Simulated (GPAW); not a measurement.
ZrSe2:

```
Zr Se
1.0
     3.79800    0.00000    0.00000
    -1.89900    3.28916    0.00000
     0.00000    0.00000    6.19200
Zr Se
1 2
Direct
  0.00000 0.00000 0.00000
  0.66667 0.33333 0.75000
  0.33333 0.66667 0.25000
```

- Program: GPAW 26.7.0
- Task: relaxation of cell and atoms
- Functional: BLYP
- Dispersion: D3
- Potentials or basis: PAW data sets generated in the run's folder for this functional
- Cutoff: 600 eV
- Basis: pw
- k mesh: 6 × 6 × 3
- Occupations: fermi-dirac, width 0.05 eV
- Spin: no spin polarisation

At the start: pressure 3.4 GPa; volume 25.78 Å³/atom.

How do energy, volume and symmetry change on relaxing?

Over 31 steps the energy falls by 12.7 meV/atom and the volume is 26.70 Å³/atom (+3.5 %); space group P-3m1 (No. 164, to 0.05 Å).

Step by step:
```
step  energy change (eV)  largest force (eV/Å)  pressure (GPa)  volume (Å³)
   1              0.0000                0.4633            3.44        77.35
   2             -0.0124                0.3499            2.75        77.78
   3             -0.0277                0.1539            1.56        78.56
   4             -0.0348                0.0736            0.17        79.56
   5             -0.0315                0.2511           -1.00        80.52
   6             -0.0320                0.2397           -0.94        80.49
   7             -0.0330                0.2176           -0.84        80.42
   8             -0.0343                0.1855           -0.69        80.33
   9             -0.0356                0.1450           -0.50        80.21
  10             -0.0366                0.0978           -0.27        80.08
  11             -0.0373                0.0466           -0.04        79.95
  12             -0.0375                0.0050            0.19        79.82
  13             -0.0375                0.0048            0.19        79.82
  14             -0.0375                0.0044            0.19        79.82
  15             -0.0375                0.0039            0.18        79.83
  16             -0.0376                0.0033            0.18        79.84
  17             -0.0376                0.0025            0.17        79.84
  18             -0.0376                0.0016            0.16        79.85
  19             -0.0376                0.0005            0.15        79.86
  20             -0.0377                0.0006            0.14        79.88
  21             -0.0377                0.0022            0.12        79.89
  22             -0.0378                0.0038            0.10        79.91
  23             -0.0378                0.0054            0.08        79.93
  24             -0.0379                0.0071            0.05        79.96
  25             -0.0379                0.0086            0.03        79.98
  26             -0.0380                0.0095            0.00        80.01
  27             -0.0381                0.0092           -0.02        80.04
  28             -0.0381                0.0075           -0.04        80.07
  29             -0.0382                0.0039           -0.06        80.09
  30             -0.0382                0.0021           -0.06        80.10
  31             -0.0382                0.0095           -0.05        80.10
```

Final structure:
```
Zr Se
1.0
     3.86432    0.00000    0.00000
    -1.93216    3.34660    0.00000
     0.00000    0.00000    6.19359
Zr Se
1 2
Direct
  0.00000 0.00000 0.00000
  0.66667 0.33333 0.74786
  0.33333 0.66667 0.25214
```

Caveat: the real-space grid changes only in steps as the cell moves.

Timing: the BLYP+D3 cell relaxation behind this (3 atoms in its input) needed 5.3 min (wall time) on one thread of Arm Neoverse V2. The host was shared with other jobs, which can slow a run.
